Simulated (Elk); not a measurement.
# Bands of Ag

```yaml
crystal:
  lattice:
    - [2.92230, 0.00000, 0.00000]
    - [-1.46115, 2.53079, 0.00000]
    - [0.00000, 0.00000, 4.70166]
  atoms:
    - { symbol: Ag, position: [0.33333, 0.66667, 0.25000] }
    - { symbol: Ag, position: [0.66667, 0.33333, 0.75000] }
```

Atoms are numbered in the order listed.

Structure from Materials Project entry mp-10597 (possibly hypothetical), not relaxed further.

Method: Elk 11.2.3 with local patches, DFT, PBE, all-electron APW+lo, Dirac cores, scalar-relativistic bands.

Numerical set-up: a Γ-centred 11×11×6 k mesh, Fermi–Dirac smearing of 0.0816 eV, R·Kmax = 8 on the mean sphere radius, lmax = 10, no spin polarisation; no run of a second program bears this one out, and levels, gaps and moments can depend on Elk's basis and start.

Points in fractions of the reciprocal vectors of this cell: Γ (0, 0, 0), M (0.5, 0, 0), K (0.333, 0.333, 0), A (0, 0, 0.5), L (0.5, 0, 0.5), H (0.333, 0.333, 0.5). The path joins them by straight lines in the order Γ–M–K–Γ–A–L–H–A–L; legs that retrace an earlier one aren't tabulated. Energies are in eV from the Fermi level.

Metal or insulator at this level of theory?

No gap opens: metallic or semimetallic.

Tabulate bands 15 to 22, counted from the lowest band of the run, along the path.


| k (1/Å) | point | band 15 | band 16 | band 17 | band 18 | band 19 | band 20 | band 21 | band 22 |
| --- | --- | --- | --- | --- | --- | --- | --- | --- | --- |
| 0.00 | Γ | -4.53 | -4.25 | -4.25 | -3.21 | -3.21 | -0.40 | 3.54 | 16.06 |
| 0.17 |  | -4.47 | -4.31 | -4.29 | -3.42 | -3.20 | -0.05 | 3.57 | 15.48 |
| 0.33 |  | -4.47 | -4.39 | -4.31 | -3.80 | -3.15 | 0.81 | 3.65 | 13.25 |
| 0.50 |  | -4.25 | -4.21 | -4.07 | -4.06 | -3.10 | 1.90 | 3.83 | 10.76 |
| 0.66 |  | -4.24 | -3.91 | -3.77 | -3.75 | -3.06 | 3.14 | 4.15 | 8.32 |
| 0.83 |  | -4.37 | -3.57 | -3.43 | -3.03 | -3.03 | 4.45 | 4.56 | 6.11 |
| 0.99 |  | -4.17 | -3.30 | -3.16 | -3.01 | -1.89 | 3.57 | 5.73 | 5.76 |
| 1.16 |  | -3.95 | -3.15 | -3.00 | -3.00 | -0.51 | 1.76 | 6.57 | 6.82 |
| 1.24 | M | -3.92 | -3.13 | -3.00 | -2.98 | -0.09 | 1.29 | 6.77 | 7.00 |
| 1.32 |  | -3.96 | -3.12 | -3.01 | -3.00 | -0.04 | 1.31 | 6.80 | 7.04 |
| 1.48 |  | -4.22 | -3.11 | -3.10 | -3.05 | 0.33 | 1.48 | 7.08 | 7.36 |
| 1.64 |  | -4.24 | -3.27 | -3.13 | -3.12 | 0.99 | 1.79 | 6.65 | 7.63 |
| 1.80 |  | -4.14 | -3.38 | -3.21 | -3.17 | 1.84 | 2.22 | 4.71 | 8.40 |
| 1.96 | K | -4.08 | -3.32 | -3.32 | -3.18 | 2.82 | 2.82 | 2.87 | 9.05 |
| 2.12 |  | -4.14 | -3.48 | -3.17 | -3.16 | 1.11 | 3.67 | 4.02 | 8.03 |
| 2.28 |  | -4.27 | -3.66 | -3.15 | -3.08 | -0.43 | 4.81 | 5.36 | 6.65 |
| 2.44 |  | -4.42 | -3.85 | -3.19 | -3.12 | -1.74 | 5.38 | 5.64 | 6.41 |
| 2.60 |  | -4.28 | -4.04 | -3.47 | -3.11 | -2.77 | 4.26 | 4.63 | 8.08 |
| 2.75 |  | -4.22 | -4.15 | -3.86 | -3.49 | -3.11 | 2.97 | 4.12 | 10.01 |
| 2.91 |  | -4.39 | -4.24 | -4.00 | -3.99 | -3.12 | 1.78 | 3.81 | 12.09 |
| 3.07 |  | -4.45 | -4.42 | -4.30 | -3.76 | -3.16 | 0.73 | 3.65 | 14.04 |
| 3.23 |  | -4.48 | -4.30 | -4.29 | -3.41 | -3.20 | -0.07 | 3.56 | 15.61 |
| 3.39 | Γ | -4.53 | -4.25 | -4.25 | -3.21 | -3.21 | -0.40 | 3.54 | 16.06 |
| 3.54 |  | -4.56 | -4.18 | -4.18 | -3.22 | -3.22 | -1.02 | 4.32 | 15.98 |
| 3.69 |  | -4.63 | -4.01 | -4.01 | -3.25 | -3.25 | -2.20 | 5.99 | 15.65 |
| 3.84 |  | -4.73 | -3.80 | -3.80 | -3.35 | -3.32 | -3.32 | 7.98 | 14.41 |
| 3.99 |  | -4.78 | -4.27 | -3.61 | -3.61 | -3.44 | -3.44 | 10.13 | 12.34 |
| 4.06 | A | -4.58 | -4.58 | -3.52 | -3.52 | -3.52 | -3.52 | 11.24 | 11.24 |
| 4.14 |  | -4.59 | -4.59 | -3.52 | -3.52 | -3.49 | -3.49 | 11.26 | 11.26 |
| 4.31 |  | -4.63 | -4.63 | -3.53 | -3.53 | -3.28 | -3.28 | 11.43 | 11.43 |
| 4.47 |  | -4.55 | -4.55 | -3.54 | -3.54 | -2.94 | -2.94 | 11.76 | 11.76 |
| 4.64 |  | -4.34 | -4.34 | -3.52 | -3.52 | -2.51 | -2.51 | 11.24 | 11.24 |
| 4.80 |  | -4.05 | -4.05 | -3.42 | -3.42 | -1.91 | -1.91 | 9.02 | 9.02 |
| 4.97 |  | -3.60 | -3.60 | -3.25 | -3.25 | -1.05 | -1.05 | 6.92 | 6.92 |
| 5.14 |  | -3.34 | -3.34 | -3.10 | -3.10 | -0.01 | -0.01 | 5.15 | 5.15 |
| 5.30 | L | -3.26 | -3.26 | -3.03 | -3.03 | 0.60 | 0.60 | 4.30 | 4.30 |
| 5.46 |  | -3.34 | -3.34 | -3.09 | -3.09 | 0.87 | 0.87 | 4.35 | 4.35 |
| 5.62 |  | -3.63 | -3.63 | -3.12 | -3.12 | 1.59 | 1.59 | 4.49 | 4.49 |
| 5.78 |  | -3.93 | -3.93 | -3.14 | -3.14 | 2.54 | 2.54 | 4.75 | 4.75 |
| 5.94 |  | -4.12 | -4.12 | -3.17 | -3.17 | 3.55 | 3.55 | 5.16 | 5.16 |
| 6.02 | H | -4.14 | -4.14 | -3.17 | -3.17 | 3.81 | 3.81 | 5.34 | 5.34 |
| 6.10 |  | -4.13 | -4.13 | -3.17 | -3.17 | 3.46 | 3.46 | 5.48 | 5.48 |
| 6.26 |  | -4.14 | -4.14 | -3.10 | -3.10 | 1.94 | 1.94 | 6.53 | 6.53 |
| 6.42 |  | -4.22 | -4.22 | -3.04 | -3.04 | 0.41 | 0.41 | 7.78 | 7.78 |
| 6.58 |  | -4.23 | -4.23 | -3.08 | -3.08 | -0.90 | -0.90 | 9.28 | 9.28 |
| 6.73 |  | -4.20 | -4.20 | -3.26 | -3.26 | -1.89 | -1.89 | 11.02 | 11.02 |
| 6.89 |  | -4.30 | -4.30 | -3.46 | -3.46 | -2.54 | -2.54 | 12.13 | 12.13 |
| 7.05 |  | -4.53 | -4.53 | -3.53 | -3.53 | -2.97 | -2.97 | 11.73 | 11.73 |
| 7.21 |  | -4.63 | -4.63 | -3.53 | -3.53 | -3.29 | -3.29 | 11.42 | 11.42 |
| 7.37 |  | -4.59 | -4.59 | -3.52 | -3.52 | -3.49 | -3.49 | 11.26 | 11.26 |
| 7.45 | A | -4.58 | -4.58 | -3.52 | -3.52 | -3.52 | -3.52 | 11.24 | 11.24 |

The Elk run behind this (2 atoms in its input) needed 60 s of wall time on one thread (processor not recorded). Command: `OMP_NUM_THREADS=1 elk`.
